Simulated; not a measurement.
SrCd: what symmetry allows forces and stress to be

```yaml
crystal:
  lattice:
    - [4.04599, -0.03130, -0.02018]
    - [-0.03130, 4.04599, 0.02018]
    - [-0.02018, 0.02018, 4.16608]
  atoms:
    - { symbol: Sr, position: [0.51060, 0.51060, 0.50000] }
    - { symbol: Cd, position: [0.98940, 0.98940, 0.00000] }
```

These are results of an electronic-structure code, DFT PBEsol, scalar-relativistic, plane waves, PAW, not measurements.

Plane waves to 420 eV, a k mesh through Γ of 10×10×10 on the computed 2-atom cell and Gaussian smearing (0.10 eV); no spin polarisation.

This distorted cell has space group C2, with 2 operations.

**Question.** Without a calculation: in which directions can each atom feel a force?

**Answer.** A force must be left unchanged by every operation that keeps its atom in place, so it lies in the space that those operations leave fixed. Atoms that the group maps onto each other feel forces of one size.
| atom | site symmetry | operations at the site | equivalent to atom | allowed force (Cartesian) |
| --- | --- | --- | --- | --- |
| Sr1 | 2 | 2 | 1 | along (0.71, 0.71, 0.00) |
| Cd2 | 2 | 2 | 2 | along (0.71, 0.71, 0.00) |

That leaves 2 independent force components of 6, tied by 1 condition that the forces sum to zero, so 1 remains. A relaxation in this cell that keeps the symmetry moves the atoms in these directions alone.

**Question.** And the stress tensor?

**Answer.** It must be invariant under the point group, which leaves 4 independent components: xx = yy. Further linear relations between components hold in this frame.

**Question.** Do the computed values obey this?

**Answer.** Yes. Forces (eV/Å):
```
Sr1 -0.138 -0.138  0.000
Cd2  0.138  0.138  0.000
```

Stress (GPa, compression positive, xx yy zz yz xz xy): -1.50 -1.50 -2.27 -0.16 0.16 0.33. The program imposes the same operations on density, forces and stress, so this confirms the analysis and is no independent test of the calculation.

The PBEsol single point behind this (2 atoms in its input) took 43 s of wall time on one thread (processor not recorded). Command: `dft run input.yaml --threads 1 --pin off --max-ram 1331MiB --backend cpu --events-out ev --progress --plain --runs-dir out`. The program was a development build.
